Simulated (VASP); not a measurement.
Set up this calculation in VASP 6.6.1, as the native input.

| Quantity | Value |
| --- | --- |
| Task | single point |
| Functional | PBE |
| Potentials or basis | VASP PAW PBE potentials, release 64 (In_d, As) |
| Cutoff | 520 eV |
| k mesh | 7 × 7 × 4 |
| Occupations | gaussian, width 0.028 eV |
| Spin | no spin polarisation |
| Further INCAR settings | ALGO = Normal; EDIFF = 1e-06; NBANDS = 26 |

The structure of InAs lies in POSCAR:

```
InAs
1.0
    4.3113997005      0.0000000000      0.0000000000
   -2.1556998503      3.7337816665      0.0000000000
    0.0000000000      0.0000000000      7.0887855800
In As
2 2
Direct
    0.3333333333      0.6666666667      0.0005881400
    0.6666666667      0.3333333333      0.5005881400
    0.3333333333      0.6666666667      0.3749118600
    0.6666666667      0.3333333333      0.8749118600
```

Measurements of this composition are mostly on another form, of space group No. 216.

One way to write it, as run:

INCAR

```
ALGO = Normal
EDIFF = 1E-6
ENCUT = 520
GGA = PE
ISIF = 2
ISMEAR = 0
LASPH = T
LCHARG = F
LREAL = F
LWAVE = F
NBANDS = 26
NELM = 100
PREC = Accurate
SIGMA = 0.028000000000000004
```

KPOINTS

```
k-points
0
Gamma
  7 7 4
```

Potentials or basis: VASP PAW PBE potentials, release 64 (In_d, As).

Command:

```console
$ cat potpaw_PBE.64/In_d/POTCAR potpaw_PBE.64/As/POTCAR > POTCAR
$ mpirun -np 1 vasp_std > vasp.out
```

Results of the run:

```json
{
  "Pressure": "2.0 GPa",
  "Largest force": "0.010 eV/Å",
  "Band gap on the k mesh": "none (metal or under the smearing width)"
}
```

Caveat: this crystal is a semiconductor, whose small gap the functional closes, so the metal is an error of the method.

Run time: 44 s on 1 thread of Intel(R) Xeon(R) Platinum 8375C CPU @ 2.90GHz (Ice Lake), with other jobs on the host, peak memory 0.25 GiB.
